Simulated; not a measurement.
TaSe2:

```
Ta Se
1.0
     3.50985    0.00000    0.00000
    -1.75492    3.03962    0.00000
     0.00000    0.00000    6.59960
Ta Se
1 2
Direct
  0.00000 0.00000 0.00000
  0.33333 0.66667 0.24661
  0.66667 0.33333 0.75339
```

The cell is a database's computed one.

Base run:

| Quantity | Value |
| --- | --- |
| Program | unnamed code |
| Functional | PBE |
| Potentials or basis | built-in PAW |
| Cutoff | 420 eV (not typed: the program's choice for these potentials) |
| k mesh | 9 × 9 × 4 |
| Occupations | fermi-dirac, width 0.05 eV |
| Spin | no spin polarisation |

Its results: band gap on the k mesh none (metal or under the smearing width); pressure 1.3 GPa; largest force 0.303 eV/Å.

Question: The run is repeated on the same cell with these changes: functional from PBE to HSE06; k mesh from 9 × 9 × 4 to 5 × 5 × 2. What comes out?

Answer: Band gap on the k mesh none (metal or under the smearing width); pressure -0.8 GPa; largest force 0.113 eV/Å.

Several settings changed at once, so the effect can't be laid on one alone.

Caveats: some runs use coarse meshes; spin-orbit coupling is left out, which moves the levels of the heavy elements; this functional lacks dispersion, which binds the layers, so the pressure and a relaxed spacing across them are unreliable; the PAW data sets come from PBE, with cores solved anew for the run's functional, which leaves a small shift of forces and pressure (some runs); the thresholds are loose for stress (some runs).

Wall times with 3 atoms in the input: PBE band structure, 4.8 s on 2 threads of Intel Xeon Platinum 8259CL (Skylake/Cascade Lake); HSE06 band structure, 2 min on 2 threads of Intel Xeon Platinum 8488C (Sapphire Rapids). Launch command: `dft run input.yaml --threads 2 --pin off --max-ram 5632MiB --backend cpu --events-out ev --progress --plain --runs-dir out`. Each time covers all that its run computed. The hosts were shared, so the times are rough. The program was a development build.
